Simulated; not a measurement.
Point defect: C on an As site in GaAs

Level of theory: DFT LDA, scalar-relativistic, plane waves, PAW. Settings: 420 eV cutoff, 3×3×3 k-mesh, Gaussian smearing of 0.02 eV, collinear spin in charge 0 alone.

Host crystal, relaxed:

```
Ga As
1.0
     0.00000    2.80169    2.80169
     2.80169    0.00000    2.80169
     2.80169    2.80169    0.00000
Ga As
1 1
Direct
  0.00000 0.00000 0.00000
  0.75000 0.75000 0.75000
```

Supercell of 16 atoms, rows in host cell vectors: 0 -2 2; 0 0 2; -2 0 2. Atoms relax at the host's cell from a start displaced at random by 0.06 Å near the defect, so other minima may exist. The cell is small, so energies carry finite-size errors of tenths of an eV. The host's Kohn–Sham gap is 0.49 eV. Charged cells are corrected for image charges with the computed static dielectric tensor (mean 15.8) and aligned with the host's potential at far atoms (alignment terms reach 0.45 eV; the program doubts the alignment in some charges, where it is up to 0.45 eV). No band-filling term is added, and the Fermi level counts from the host's valence band top.

Starting moments were lost in some runs.

Defect: C on an As site set at (0.750, 0.750, 0.750) of the host cell. Before relaxation its nearest neighbours are 4 Ga at 2.43 Å.

```tsv
charge	over the neutral state (eV)	moment (μB)	largest move (Å)	atoms near the site
0	0.00	0.00	0.35	1 Ga at 2.08 Å, 3 Ga at 2.09 Å
-1	-0.15	0.00	0.34	4 Ga at 2.09 Å
```

Among the charges computed the stable one is -1 at the valence band top and stays so across the gap. In charge 0 the extra carrier would gain by moving to a band edge of the host, so it isn't bound in the gap. In charge 0, -1 the cell has partly filled bands: a level of the defect may be part filled, the carrier may sit in the host's bands, or levels may cross between the k points, so transitions that involve it are doubtful.

Cost: 3 runs of about 53 core-minutes in all, on Intel Xeon Processor @ 2.70GHz (shared hosts).